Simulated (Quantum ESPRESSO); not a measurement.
Crystal: SiRu.

```
Ru Si
1.0
     4.70860    0.00000    0.00000
     0.00000    4.70860    0.00000
     0.00000    0.00000    4.70860
Ru Si
4 4
Direct
  0.12941 0.12941 0.12941
  0.37059 0.87059 0.62941
  0.62941 0.37059 0.87059
  0.87059 0.62941 0.37059
  0.83758 0.83758 0.83758
  0.66242 0.16242 0.33758
  0.33758 0.66242 0.16242
  0.16242 0.33758 0.66242
```

The cell comes from a database or a generator and needn't be the stable form of this composition.

* Program: Quantum ESPRESSO 7.5
* Task: single point
* Functional: PBE
* Potentials or basis: SSSP 1.3 efficiency PBE
* Cutoff: 816 eV
* Density cutoff: 5987 eV
* k mesh: 6 × 6 × 6
* Occupations: fermi-dirac, width 0.05 eV
* Spin: no spin polarisation

On this cell: pressure 4.0 GPa; largest force 0.094 eV/Å; band gap on the k mesh 0.27 eV, indirect (least direct gap 0.33 eV).

The same run follows on a disturbed copy (atoms moved at random, drawn with an rms of 0.05 Å):

```
Ru Si
1.0
     4.70860    0.00000    0.00000
     0.00000    4.70860    0.00000
     0.00000    0.00000    4.70860
Ru Si
4 4
Direct
  0.13525 0.13336 0.11781
  0.37926 0.86605 0.63328
  0.63258 0.36353 0.87181
  0.86879 0.64064 0.35924
  0.83739 0.83110 0.83680
  0.65119 0.16005 0.34646
  0.35151 0.66605 0.16710
  0.16590 0.34765 0.66683
```

Question: What changes?

Answer: The energy moves by +22.5 meV/atom; pressure 3.7 GPa; largest force 1.330 eV/Å; band gap on the k mesh 0.15 eV, indirect (least direct gap 0.26 eV).

Forces in eV/Å, atoms in the order of the input:
```
Ru  -0.422 -0.063  1.078
Ru  -1.095  0.244  0.053
Ru   0.135  0.147 -0.238
Ru   0.503 -0.884  0.523
Si   0.504  0.227  0.169
Si   1.016  0.528 -0.677
Si  -0.392 -0.028 -0.257
Si  -0.249 -0.171 -0.650
```

Stress tensor (GPa, compression positive):
```
 4.51  1.06 -0.31
 1.06  2.83  0.05
-0.31  0.05  3.87
```

A k mesh can miss the band edges.

Time and hardware: of two timed runs behind this (PBE single point; inputs of 8 atoms), the shorter took 94 s of wall time and the longer 7.6 min, on one thread of Intel Xeon 6975P-C (Granite Rapids). Launch command: `OMP_NUM_THREADS=1 pw.x -in pw.in > pw.out`. The hosts were shared with other jobs.
